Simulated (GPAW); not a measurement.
# SrAlSiH (P3m1) in GPAW: convergence with density grid spacing (A)

Aim: find how far density grid spacing (A) must go before the results for SrAlSiH settle, at PBE. This setting moves, with any that are tied to it; all else stays.

Everything below comes from runs of GPAW 26.7.0. Logs are shortened: lines on timing, memory, paths and dates and some standing lists are left out, and cuts for length are marked. The log counts tension as positive stress, the text compression.

## 1. The crystal as given

The structure is trigonal, space group P3m1 (No. 156). The conventional cell has a = 4.229 Å, b = 4.229 Å, c = 4.965 Å, α = 90.00°, β = 90.00°, γ = 120.00°. Around Sr (site symmetry 3m) lie 3 H at 2.50 Å. Si (site symmetry 3m) has 3 Al at 2.49 Å as nearest neighbours. Al (site symmetry 3m) is surrounded by 1 H at 1.75 Å. Around H (site symmetry 3m) lie 1 Al at 1.75 Å.

The cell comes from a database or a generator and needn't be the stable form of this composition.

## 2. With density grid spacing (A) 0.24

Contents of run.py:

```python
from ase.dft.bandgap import bandgap
from ase.io import read, write
from ase.units import GPa
from gpaw import GPAW, PW

atoms = read('POSCAR')

calc = GPAW(mode=PW(600),
            h=0.24,
            xc='PBE',
            kpts={'size': (6, 6, 4), 'gamma': True},
            occupations={'name': 'fermi-dirac', 'width': 0.05},
            nbands=20,
            convergence={'density': 1e-05, 'energy': 1e-05},
            maxiter=100,
            txt='gpaw.txt')
atoms.calc = calc
energy = atoms.get_potential_energy()
forces = atoms.get_forces()
stress = atoms.get_stress()
calc.write('gs.gpw')
write('result.traj', atoms)
print(f'Energy: {energy:.6f} eV')
print('Forces (eV/A):')
print(forces.round(4))
print('Stress (GPa):', (stress / GPa).round(3))
print('Fermi level:', round(calc.get_fermi_level(), 4), 'eV')
print(f'Gap: {bandgap(calc)[0]:.4f} eV, direct: {bandgap(calc, direct=True)[0]:.4f} eV')
```

Contents of POSCAR:

```
SrAlSiH
1.0
    4.2293907080      0.0000000000      0.0000000000
   -2.1146953540      3.6627597956      0.0000000000
    0.0000000000      0.0000000000      4.9647840000
Sr Si Al H
1 1 1 1
Direct
    0.0000000000      0.0000000000      0.0001850000
    0.3333333333      0.6666666667      0.5547350000
    0.6666666667      0.3333333333      0.4604260000
    0.6666666667      0.3333333333      0.1076540000
```

Potentials or basis: GPAW PAW data sets (gpaw-data 1.2.1), pw.

Run with:

```sh
> OMP_NUM_THREADS=1 python run.py
```

gpaw.txt:

```text
__  _  _
 | _ |_)|_||  |
 |__||  | ||/\| - 26.7.0

Input parameters:
  mode=PW(ecut=600.0),
  convergence={'density': 1e-05, 'energy': 1e-05},
  h=0.24,
  kpts=MonkhorstPack(size=(6, 6, 4), gamma=True),
  maxiter=100,
  nbands=20,
  occupations=Occupations(name='fermi-dirac', width=0.05),
  xc=XC(name='PBE')

Diagonalizing LCAO Hamiltonian
Converting LCAO to pw mode

         Si
             Al

             H
       Sr

Atoms  # Å, Bohr magnetons
|   | symbol |         x |        y |        z |    initial magnetic moments |
|---|--------|-----------|----------|----------|-----------------------------|
| 0 |     Sr |  0.000000 | 0.000000 | 0.000918 | ( 0.0000,  0.0000,  0.0000) |
| 1 |     Si | -0.000000 | 2.441840 | 2.754139 | ( 0.0000,  0.0000,  0.0000) |
| 2 |     Al |  2.114695 | 1.220920 | 2.285916 | ( 0.0000,  0.0000,  0.0000) |
| 3 |      H |  2.114695 | 1.220920 | 0.534479 | ( 0.0000,  0.0000,  0.0000) |

Unit cell  # Å
| periodic |         x |        y |        z |  lengths |     angles |
|----------|-----------|----------|----------|----------|------------|
|      yes |  4.229391 | 0.000000 | 0.000000 | 4.229391 |  90.000000 |
|      yes | -2.114695 | 3.662760 | 0.000000 | 4.229391 |  90.000000 |
|      yes |  0.000000 | 0.000000 | 4.964784 | 4.964784 | 120.000000 |

Number of symmetries: 6
Symmetry operations  # r_c * U_cc + t_c -> r_c
|   | kind |            matrix            |
|---|------|------------------------------|
| 0 |  σ   |  1, 1, 0,  0,-1, 0,  0, 0, 1 |
| 1 |  E   |  1, 0, 0,  0, 1, 0,  0, 0, 1 |
| 2 |  C3  |  0, 1, 0, -1,-1, 0,  0, 0, 1 |
| 3 |  σ   |  0,-1, 0, -1, 0, 0,  0, 0, 1 |
| 4 |  σ   | -1, 0, 0,  1, 1, 0,  0, 0, 1 |
| 5 |  C3  | -1,-1, 0,  1, 0, 0,  0, 0, 1 |

BZ-sampling:
  Number of BZ points: 144
  Number of IBZ points: 24

  Monkhorst-Pack size: [6, 6, 4]
  Monkhorst-Pack shift: [0.08333333333333333, 0.08333333333333333, 0.125]

K-points  # in reciprocal-cell coordinates
|     |                                coordinates |     weight |
|-----|--------------------------------------------|------------|
|   0 | (  0.00000000,   0.00000000,   0.00000000) | 0.00694444 |
|   1 | (  0.00000000,   0.00000000,   0.25000000) | 0.01388889 |
|   2 | (  0.00000000,   0.00000000,   0.50000000) | 0.00694444 |
|   3 | (  0.16666667,   0.00000000,  -0.25000000) | 0.04166667 |
|   4 | (  0.16666667,   0.00000000,   0.00000000) | 0.04166667 |
|   5 | (  0.16666667,   0.00000000,   0.25000000) | 0.04166667 |
|   6 | (  0.16666667,   0.00000000,   0.50000000) | 0.04166667 |
|   7 | (  0.33333333,  -0.16666667,   0.00000000) | 0.04166667 |
|   8 | (  0.33333333,  -0.16666667,   0.25000000) | 0.08333333 |
|   9 | (  0.33333333,  -0.16666667,   0.50000000) | 0.04166667 |
| ... |                                            |            |
|  23 | (  0.50000000,   0.50000000,   0.50000000) | 0.02083333 |

Plane wave coefficients: 2612
Cutoff: 600.0 eV

Spin-components: 1 (collinear spins)
Bands:           20
Projectors:      18
Spin-degeneracy: 2
Datatype:        complex128

Parallelization:
  kpt:    1
  domain: 1
  band:   1

Density:
  Valence electrons: 18.0
  Components: 1
  Grid points: [18 18 21]
  Charge: 0.0  # |e|

Potential:
  Grid points: [18 18 21]

species:
  Sr:
    name:    Strontium
    Z:       38.0
    valence: 10
    core:    28
    charge:  0.0  # [|e|]
    compensation charges:
      type: gauss
      rc: 0.40  # [Å]
      lmax: 2
    cutoffs:
      filter: 2.39  # [Å]
      core: 1.85  # [Å]
    projectors
    | kind |    occ | energy [eV] | rcut [Å] |
    |------|--------|-------------|----------|
    |   4s |  2.000 |     -40.883 |    1.291 |
    |   5s |  2.000 |      -3.525 |    1.291 |
    |   4p |  6.000 |     -22.826 |    1.291 |
    |    p |        |       4.386 |    1.291 |
    |    d |        |       0.000 |    1.254 |

    Using partial waves for Sr as LCAO basis

  Si:
    name:    Silicon
    Z:       14.0
    valence: 4
    core:    10
    charge:  0.0  # [|e|]
    compensation charges:
      type: gauss
      rc: 0.33  # [Å]
      lmax: 2
    cutoffs:
      filter: 1.86  # [Å]
      core: 2.06  # [Å]
    projectors
    | kind |    occ | energy [eV] | rcut [Å] |
    |------|--------|-------------|----------|
    |   3s |  2.000 |     -10.812 |    1.058 |
    |   3p |  2.000 |      -4.081 |    1.058 |
    |    s |        |      16.399 |    1.058 |
    |    p |        |      23.130 |    1.058 |
    |    d |        |       0.000 |    1.058 |

    Using partial waves for Si as LCAO basis

  Al:
    name:    Aluminium
    Z:       13.0
    valence: 3
    core:    10
    charge:  0.0  # [|e|]
    compensation charges:
      type: gauss
      rc: 0.34  # [Å]
      lmax: 2
    cutoffs:
      filter: 1.91  # [Å]
      core: 2.36  # [Å]
    projectors
    | kind |    occ | energy [eV] | rcut [Å] |
    |------|--------|-------------|----------|
    |   3s |  2.000 |      -7.753 |    1.085 |
    |   3p |  1.000 |      -2.712 |    1.085 |
    |    s |        |      19.459 |    1.085 |
    |    p |        |      24.499 |    1.085 |
    |    d |        |       0.000 |    1.085 |

    Using partial waves for Al as LCAO basis

  H:
    name:    Hydrogen
    Z:       1.0
    valence: 1
    core:    0
    charge:  0.0  # [|e|]
    compensation charges:
      type: gauss
      rc: 0.15  # [Å]
      lmax: 2
    cutoffs:
      filter: 0.85  # [Å]
      core: 0.53  # [Å]
    projectors
    | kind |    occ | energy [eV] | rcut [Å] |
    |------|--------|-------------|----------|
    |   1s |  1.000 |      -6.494 |    0.476 |
    |    s |        |      20.717 |    0.476 |
    |    p |        |       0.000 |    0.476 |

    Using partial waves for H as LCAO basis

Reference energy: -100999.027685  # eV

eigensolver:
  PPCG
  Converge bands: occupied
  niter=2

density mixing:
  MSR1-Mixer
  Pratt-step length: 0.05
  Maximum mixing coefficient: 0.75
  Old densities: 10
  SVD Regularization: 0.005
  Good broyden scale: 1.0
  Trust region scale: 1.0
  Backstep threshold: 4.0
  History deletion threshold: 6.0
  Fourier metric: weight=20.0, sigma=0.015

occupation numbers:
  Fermi-Dirac:
    width: 0.0500  # eV

poisson solver:
  ecut: 4800.0  # eV

xc functional:
  name: PBE with 2 nearest neighbor stencil

convergence criteria:
- Maximum integral of absolute [dens]ity change: 1e-05 electrons / valence electron
- Maximum [total energy] change in last 3 cyles: 1e-05 eV / valence electron
- Maximum integral of absolute [eigenst]ate change: 4e-08 eV^2 / valence electron
maximum number of iterations: 100

SCF iterations
|iter     | |      energy | eigst |  dens |
|---------|-|-------------|-------|-------|
|iter:   1| |  -16.430044 | -0.12 |       |
|iter:   2| |  -16.352295 | -2.23 | -0.96 |
|iter:   3| |  -15.942986 | -1.99 | -1.00 |
|iter:   4| |  -15.928619 | -2.94 | -1.55 |
|iter:   5| |  -15.929144 | -4.71 | -2.12 |
|iter:   6| |  -15.929319 | -5.28 | -2.49 |
|iter:   7| |  -15.929321c| -6.86 | -3.45 |
|iter:   8| |  -15.929322c| -8.02c| -3.86 |
|iter:   9| |  -15.929322c| -8.57c| -4.27 |
|iter:  10| |  -15.929322c| -9.01c| -5.15c|

Converged in 10 steps
Energy contributions relative to reference atoms: (reference = -100999.027685)

Energy contributions:
  Kinetic:          16.654501
  Coulomb:         -12.412803
  Zero:             -0.256654
  External:          0.000000
  Xc:              -19.914350
  Entropy:          -0.000033
  Spinorbit:         0.000000
  ----------------------------
  Free energy:     -15.929338
  Extrapolated:    -15.929322

dipole moment: (-7.924435, -14.598335, -20.011507)  # |e|*Ang

Fermi level: 5.530
Eigenvalues  # (at kpt = [0.000, 0.000, 0.000])
| band index |      eig [eV] | occ [0-2] |
|------------|---------------|-----------|
|          0 |       -29.796 |     2.000 |
|          1 |       -11.927 |     2.000 |
|          2 |       -11.760 |     2.000 |
|          3 |       -11.760 |     2.000 |
|          4 |        -4.065 |     2.000 |
|          5 |         0.877 |     2.000 |
[... 9 lines left out ...]
|         15 |         9.975 |     0.000 |
|         16 |        10.054 |     0.000 |
|        ... |               |           |
|         19 |        12.819 |     0.000 |

Gap: 0.642 eV
Transition (v -> c):
  (s=0, k=2, n=8, [0.00, 0.00, 0.50]) -> (s=0, k=21, n=9, [0.50, 0.50, 0.00])
Direct/indirect transitions are different
Direct gap: 1.265 eV
Transition at: (s=0, k=21, n=8, [0.50, 0.50, 0.00])

Forces  # eV/Ang
|        x |       y |        z |
|----------|---------|----------|
| -0.00000 | 0.00000 |  0.01148 |  # Sr   0
|  0.00000 | 0.00000 | -0.00548 |  # Si   1
| -0.00000 | 0.00000 |  0.02177 |  # Al   2
|  0.00000 | 0.00000 | -0.02738 |  # H    3

Stress tensor  # eV/Ang^3
|         x |         y |         z |
|-----------|-----------|-----------|
| -0.001678 |  0.000000 |  0.000000 |
|  0.000000 | -0.001678 |  0.000000 |
|  0.000000 |  0.000000 | -0.000214 |

# Writing to gs.gpw (mode='')
```

stdout:

```text
Energy: -15.929322 eV
Forces (eV/A):
[[-0.      0.      0.0115]
 [ 0.      0.     -0.0055]
 [-0.      0.      0.0218]
 [ 0.      0.     -0.0274]]
Stress (GPa): [-0.269 -0.269 -0.034  0.     0.     0.   ]
Fermi level: 5.5299 eV
Gap: 0.6423 eV, direct: 1.2646 eV
```

It took 17 s on 1 thread of Arm Neoverse V1, shared host; peak memory 0.18 GiB.

What came out:

| Property | Result |
| --- | --- |
| Free energy | -15.9293 eV |
| Pressure | 0.2 GPa |
| Largest force | 0.027 eV/Å |
| Band gap on the k mesh | 0.64 eV, indirect (least direct gap 1.26 eV) |

## 3. With density grid spacing (A) 0.2

Changes to run.py since step 2:

```diff
@@ -8,3 +8,3 @@
 calc = GPAW(mode=PW(600),
-            h=0.24,
+            h=0.2,
             xc='PBE',
```

POSCAR is that of step 2.

Potentials or basis: GPAW PAW data sets (gpaw-data 1.2.1), pw.

Run with:

```sh
> OMP_NUM_THREADS=1 python run.py
```

Wall time 21 s (1 thread of Arm Neoverse V1, shared host); peak memory 0.18 GiB.

Results:

| Quantity | Value |
| --- | --- |
| Free energy | -15.9278 eV |
| Pressure | 0.2 GPa |
| Largest force | 0.029 eV/Å |
| Band gap on the k mesh | 0.64 eV, indirect (least direct gap 1.26 eV) |

## 4. With density grid spacing (A) 0.17

Changes to run.py since step 3:

```diff
@@ -8,3 +8,3 @@
 calc = GPAW(mode=PW(600),
-            h=0.2,
+            h=0.17,
             xc='PBE',
```

POSCAR is that of step 3.

Run with:

```sh
> OMP_NUM_THREADS=1 python run.py
```

It took 23 s on 1 thread of Arm Neoverse V1, shared host; peak memory 0.19 GiB.

Results:

```yaml
Free_energy: -15.9276 eV
Pressure: 0.2 GPa
Largest_force: 0.029 eV/Å
Band_gap_on_the_k_mesh: 0.64 eV, indirect (least direct gap 1.26 eV)
```

## 5. With density grid spacing (A) 0.15

Changes to run.py since step 4:

```diff
@@ -8,3 +8,3 @@
 calc = GPAW(mode=PW(600),
-            h=0.17,
+            h=0.15,
             xc='PBE',
```

POSCAR is that of step 4.

Run with:

```sh
> OMP_NUM_THREADS=1 python run.py
```

Wall time 37 s (1 thread of Arm Neoverse V1, shared host); peak memory 0.2 GiB.

Results (log left out):

| Quantity | Value |
| --- | --- |
| Free energy | -15.9275 eV |
| Pressure | 0.2 GPa |
| Largest force | 0.029 eV/Å |
| Band gap on the k mesh | 0.64 eV, indirect (least direct gap 1.26 eV) |

## 6. With density grid spacing (A) 0.13

Changes to run.py since step 5:

```diff
@@ -8,3 +8,3 @@
 calc = GPAW(mode=PW(600),
-            h=0.15,
+            h=0.13,
             xc='PBE',
```

POSCAR is that of step 5.

Potentials or basis: GPAW PAW data sets (gpaw-data 1.2.1), pw.

Run with:

```sh
> OMP_NUM_THREADS=1 python run.py
```

It took 52 s on 1 thread of Arm Neoverse V1, shared host; peak memory 0.23 GiB.

It converged, with:

```
Free energy            : -15.9275 eV
Pressure               : 0.2 GPa
Largest force          : 0.029 eV/Å
Band gap on the k mesh : 0.64 eV, indirect (least direct gap 1.26 eV)
```

## 7. With density grid spacing (A) 0.11

Changes to run.py since step 6:

```diff
@@ -8,3 +8,3 @@
 calc = GPAW(mode=PW(600),
-            h=0.13,
+            h=0.11,
             xc='PBE',
```

POSCAR is that of step 6.

Run with:

```sh
> OMP_NUM_THREADS=1 python run.py
```

It took 76 s on 1 thread of Arm Neoverse V1, shared host; peak memory 0.26 GiB.

It converged, with:

```
Free energy            : -15.9274 eV
Pressure               : 0.2 GPa
Largest force          : 0.029 eV/Å
Band gap on the k mesh : 0.64 eV, indirect (least direct gap 1.26 eV)
```

## 8. With density grid spacing (A) 0.09

Changes to run.py since step 7:

```diff
@@ -8,3 +8,3 @@
 calc = GPAW(mode=PW(600),
-            h=0.11,
+            h=0.09,
             xc='PBE',
```

POSCAR is that of step 7.

Run with:

```sh
> OMP_NUM_THREADS=1 python run.py
```

Run time: 2.1 min. Hardware: 1 thread of Arm Neoverse V1, shared host; peak memory 0.33 GiB.

The run converged. Its results:

* Free energy: -15.9274 eV
* Pressure: 0.2 GPa
* Largest force: 0.029 eV/Å
* Band gap on the k mesh: 0.64 eV, indirect (least direct gap 1.26 eV)

## 9. The series at a glance

```
density grid spacing (A)  energy less the tightest run, at zero smearing (meV/atom)  SCF cycles  CPU time (s)  peak memory (GiB)
                    0.24                                                      -0.48          10            17               0.18
                     0.2                                                      -0.10          10            21               0.18
                    0.17                                                      -0.06          10            23               0.19
                    0.15                                                      -0.03          10            37                0.2
                    0.13                                                      -0.01          10            52               0.23
                    0.11                                                       0.00          10            76               0.26
                    0.09                                                       0.00          10           120               0.33
```

Against the tightest run, the energy stays within 1 meV/atom from 0.24 on. The tightest run that finished is the yardstick and may itself not be fully converged.
